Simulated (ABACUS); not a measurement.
Write the native input for ABACUS 3.10.1 that does the following.

```
Task                                          : single point
Functional                                    : LDA
Potentials or basis                           : PseudoDojo NC SR 0.4.1 LDA stringent
Cutoff                                        : 1143 eV
Density cutoff                                : 4572 eV
Basis                                         : plane waves
k mesh                                        : 7 × 7 × 4
Occupations                                   : fermi-dirac, width 0.05 eV
Spin                                          : no spin polarisation
Radial cutoff of the potentials (pseudo_rcut) : 7 bohr
SCF threshold on the density                  : 1e-08
Max SCF steps                                 : 100
Eigensolver                                   : dav
Mixing                                        : broyden
Mixing share                                  : 0.7
Symmetry key                                  : 1
```

The system is TiS2.

```
Ti S
1.0
     3.41200    0.00000    0.00000
    -1.70600    2.95488    0.00000
     0.00000    0.00000    5.69500
Ti S
1 2
Direct
  0.00000 0.00000 0.00000
  0.66667 0.33333 0.75000
  0.33333 0.66667 0.25000
```

One way to write it, as run:

INPUT

```
INPUT_PARAMETERS
suffix              TiS2
calculation         scf
basis_type          pw
pseudo_dir          ./
symmetry            1
dft_functional      pz
ecutwfc             84
pseudo_rcut         7
nspin               1
nbands              22
ks_solver           dav
smearing_method     fd
smearing_sigma      0.00367493
scf_thr             1e-08
scf_nmax            100
mixing_type         broyden
mixing_beta         0.7
cal_force           1
cal_stress          1
out_chg             1
kpar                4
```

STRU

```
ATOMIC_SPECIES
Ti 47.8670 Ti.upf
S 32.0600 S.upf

LATTICE_CONSTANT
1.8897261246

LATTICE_VECTORS
3.4120000000 0.0000000000 0.0000000000
-1.7060000000 2.9548786777 0.0000000000
0.0000000000 0.0000000000 5.6950000000

ATOMIC_POSITIONS
Cartesian

Ti
0.0
1
0.0000000000 0.0000000000 0.0000000000 1 1 1

S
0.0
2
1.7060000002 0.9849595591 4.2712500000 1 1 1
-0.0000000002 1.9699191186 1.4237500000 1 1 1
```

KPT

```
K_POINTS
0
Gamma
7 7 4 0 0 0
```

Potentials or basis: PseudoDojo NC SR 0.4.1 LDA stringent, plane waves.

Run with:

```console
$ OMP_NUM_THREADS=1 mpirun -np 4 abacus > log
```

It gave:

| Property | Result |
| --- | --- |
| Pressure | -6.2 GPa |
| Largest force | 0.414 eV/Å |
| Band gap on the k mesh | none (metal or under the smearing width) |

Wall time 15 s on 4 MPI ranks on Intel(R) Xeon(R) 6975P-C (Granite Rapids), with other jobs on the host, peak memory 0.44 GiB a rank.
